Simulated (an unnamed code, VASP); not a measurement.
Given: the input of a run of VASP 6.6.1 on AgI (Iodargyrite).

INCAR

```
PREC = Accurate ; ENCUT = 520
EDIFF = 1E-7 ; ISMEAR = -1
SIGMA = 0.05 ; LREAL = F
LASPH = T ; NELM = 100
ALGO = Normal ; ISIF = 2
LWAVE = F ; LCHARG = F
GGA = PS ; NBANDS = 26
```

Contents of KPOINTS:

```
regular mesh
0
Gamma
  7 7 4
```

The input POSCAR:

```
AgI
1.0
    4.6203982369      0.0000000000      0.0000000000
   -2.3101991184      4.0013822488      0.0000000000
    0.0000000000      0.0000000000      7.5698027759
I Ag
2 2
Direct
    0.3333333333      0.6666666667      0.5000000000
    0.6666666667      0.3333333333      0.0000000000
    0.3333333333      0.6666666667      0.1300000000
    0.6666666667      0.3333333333      0.6300000000
```

Potentials or basis: VASP PAW PBE potentials, release 64 (I, Ag).

Command:

```sh
$ cat potpaw_PBE.64/I/POTCAR potpaw_PBE.64/Ag/POTCAR > POTCAR
$ mpirun -np 1 vasp_std > vasp.out
```

**Question.** Translate it to the unnamed code. Potentials there: unnamed-code PAW.

**Answer.** As run (the cutoff follows the program's own potentials):

File input.yaml:

```yaml
crystal:
  lattice:
    - [4.6203982369, 0.0, 0.0]
    - [-2.3101991184, 4.0013822488, 0.0]
    - [0.0, 0.0, 7.5698027759]
  atoms:
    - { symbol: I, position: [0.3333333333, 0.6666666667, 0.5] }
    - { symbol: I, position: [0.6666666667, 0.3333333333, 0.0] }
    - { symbol: Ag, position: [0.3333333333, 0.6666666667, 0.13] }
    - { symbol: Ag, position: [0.6666666667, 0.3333333333, 0.63] }
hamiltonian:
  xc: pbesol
  pseudopotentials: { kind: paw }
kpoints:
  mp_grid: { grid: [7, 7, 4] }
scf:
  occupations: { method: fermi_dirac, width: 0.05 }
output:
  forces: true
  stress: true
  eigenvalues: true
```

Potentials or basis: unnamed-code PAW.

The run is started by

```console
$ dft run input.yaml --threads 2 --pin off --max-ram 5632MiB --backend cpu --events-out ev --progress --plain --runs-dir out
```

Both were run:

|  | VASP | unnamed code | unnamed code less VASP |
| --- | --- | --- | --- |
| gap on the k mesh at the Fermi level (eV) | 1.24 | 1.24 | -0.003 |
| least direct gap on the mesh (eV) | 1.24 | 1.24 | -0.003 |
| pressure (GPa) | -1.3 | -1.3 | +0.05 |
| largest component of the traceless stress (GPa) | 0.25 | 0.25 | +0.003 |
| rms of the force components (eV/Å) | 0.042 | 0.042 | +0.0004 |

Atom by atom the forces differ by 0.000 eV/Å (rms over components). The two sets of potentials don't hold the same shells in valence.

Caveats: spin-orbit coupling is left out, which moves the levels of the heavy elements; the PAW data sets were made with another functional, which shifts forces and pressure a little (VASP); odd divisions of the mesh miss points on the zone boundary, where band edges often lie, so the gap on the mesh can be too wide (unnamed code); the PAW data sets come from PBE, with cores solved anew for the run's functional, which leaves a small shift of forces and pressure (unnamed code).

Cost of the runs:

- unnamed code: 5.5 s of wall time on 2 threads of an Intel Xeon at 2.7 GHz, started by `dft run input.yaml --threads 2 --pin off --max-ram 5632MiB --backend cpu --events-out ev --progress --plain --runs-dir out`.

Each time is that of a single run on a host shared with other jobs, which can slow it. A run may also have computed things that aren't shown. The unnamed code was a development build. These times show the scale of the cost.
